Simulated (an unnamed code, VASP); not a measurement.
# HRh: VASP beside the unnamed code

```
H Rh
1.0
     1.93500    1.93500    0.00000
    -1.93500    1.93500    0.00000
     0.00000    0.00000    4.14234
H Rh
2 2
Direct
  0.50000 0.50000 0.00000
  0.00000 0.00000 0.50000
  0.00000 0.00000 0.00000
  0.50000 0.50000 0.50000
```

Change from the starting cell: biaxial strain in the a-b plane, c and atoms relaxed: -3.0 %.

Alike in both runs: functional PBEsol; k mesh 14 × 14 × 10; occupations gaussian, width 0.1 eV; no spin polarisation.

The unnamed code relaxed the structure, and its values are those at the end. VASP's run is a single point on that final structure, the one shown.

|  | VASP | unnamed code |
| --- | --- | --- |
| version | VASP 6.6.1 | unnamed code |
| potentials or method | VASP PAW PBE potentials, release 64 (H, Rh_pv) | scalar-relativistic, plane waves, PAW |
| plane-wave cutoff (eV) | 520 | 420 |
| valence electrons in the cell | 32 | 36 |

The unnamed code gave:

```
gap on the k mesh at the Fermi level (eV) : none
pressure (GPa)                            : 7.4
```

**Question.** What did VASP give for the same quantities?

**Answer.** gap on the k mesh at the Fermi level (eV): none; pressure (GPa): 7.2.

A gap of «none» marks a metal or a gap that the smearing closes. The functional is the same, so the differences come from potentials, cutoffs and numerics. The two sets of potentials don't hold the same shells in valence.

Caveats: the PAW data sets were made with another functional, which shifts forces and pressure a little (VASP).

Run times:

- unnamed code: 70 s of wall time on 1 thread (processor not recorded), started by `dft run input.yaml --threads 1 --pin off --max-ram 1331MiB --backend cpu --events-out ev --progress --plain --runs-dir out`.

Each run was timed once on a shared host, so it is rough. The unnamed code's time covers its whole relaxation, of 5 steps. The unnamed code was a development build.
